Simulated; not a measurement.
Settings and field gradients in K2H4Pt

Cell: a computed structure from the Materials Project (it need not be an observed phase), atoms as given.

Space group P4_2/mnm (No. 136); a = 5.5779, c = 8.1116 Å.

| site | Wyckoff | site symmetry | x | y | z |
| --- | --- | --- | --- | --- | --- |
| K | 4d | -4.. | 0.5000 | 0.0000 | 0.2500 |
| H5 | 4f | m.2m | 0.2092 | 0.2092 | 0.0000 |
| H7 | 4e | 2.mm | 0.0000 | 0.0000 | 0.2033 |
| Pt | 2a | m.mm | 0.0000 | 0.0000 | 0.0000 |

One atom of each set is listed.

Reference run. Computed with an electronic-structure code: DFT, PBE, plane waves and PAW, scalar-relativistic, 420 eV cutoff, Γ-centred 6×6×4 k-points, Fermi–Dirac smearing 0.05 eV.

It gives V_zz (10²¹ V/m²) Pt 70.3 (η 0.01), H7 1.21 (η 0.03), K 0.68 (η 0.00), among others. Each of these runs changes the input as listed (caps on SCF iterations aside):

A. basis.ecutwfc: not typed → 36.7 Ry
B. hamiltonian.hubbard: not typed → {sites: [{species: Pt, l: d, u_eff: 5.0}], double_counting: amf}; scf.n_extra_bands: not typed → 16

Problem. How does each run end, and how far do the gradients move?

Solution. 

```
run  Pt V_zz (η)  H7 V_zz (η)   K V_zz (η)  largest change of a gradient tensor, all atoms       note
  A  70.3 (0.01)  1.21 (0.04)  0.68 (0.00)                                            0.01  converged
  B  62.1 (0.00)  1.25 (0.03)  0.69 (0.00)                                            8.15  converged
```

Run B moves them most, on Pt (V_zz from 70.3 to 62.1).

Run B changes hamiltonian.hubbard, scf.n_extra_bands together, so the table can't tell their shares apart.

On the reference run: Spin–orbit coupling is left out, which by the program's warning shifts gradients at and beside heavy atoms such as Pt by some per cent, and by up to a factor of two.

Time and hardware: 3 timed runs behind this (inputs of 14 atoms) took 33 to 42 s of wall time each, on one thread of Arm Neoverse V2. Launch command: `dft run input.yaml --threads 1 --pin off --max-ram 2560MiB --backend cpu --events-out ev --progress --plain --runs-dir out`. The hosts were shared, and the program was a development build.
